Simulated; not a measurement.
Structures of BeTe: which is lowest?

Plane-wave DFT with scalar-relativistic PAW potentials, cutoff 420 eV, Γ-centred meshes chosen by cell and gap, Gaussian smearing with energies taken to zero width. Every cell was relaxed (cell and atoms) in a run of its own, within the symmetry of its start. Functional: PBE.

Relaxed structures (starts from databases or built by putting these elements on another compound's sites):
A. P6_3mc, 4 atoms in the computed cell, a = 3.990 Å, c = 6.586 Å; sites (symmetry × multiplicity) Be 3m. × 2, Te 3m. × 2; start: database
B. F-43m, 2 atoms in the computed cell, a = 5.663 Å; sites (symmetry × multiplicity) Be -43m × 4, Te -43m × 4; start: database
C. Fm-3m, 2 atoms in the computed cell, a = 5.361 Å; sites (symmetry × multiplicity) Be m-3m × 4, Te m-3m × 4; start: built

Rank them by energy. Could pressure change the order?

```csv
structure,group,E − E(lowest) (meV/atom),V (Å³/atom),gap on mesh (eV)
B,F-43m,0.0,22.70,2.03
A,P6_3mc,4.9,22.70,2.24
C,Fm-3m,514,19.26,0.00
```

B is lowest, 5 meV/atom under A. C is denser by 3.44 Å³/atom, so pressure favours it: ΔE/ΔV, with ΔE in eV and 1 eV/Å³ = 160.2 GPa, gives about 24 GPa for equal enthalpy if both cells were rigid; at such pressures compression changes ΔV much, so this is a scale only. Other structures may lie lower than all of these, and vibrations aren't counted.

Spin-orbit coupling is left out, which matters for the bands of heavy elements.

Run times: 3 timed runs behind this (PBE cell relaxation; inputs of 2 to 4 atoms) took 1.2 to 32 s of wall time each, on 1 to 4 threads of Arm Neoverse V2 or Intel Xeon at 2.5 GHz (Skylake/Cascade Lake). Launch command of the longest: `dft run input.yaml --threads 1 --pin off --max-ram 2560MiB --backend cpu --events-out ev --progress --plain --runs-dir out`. The hosts were shared, and the program was a development build.
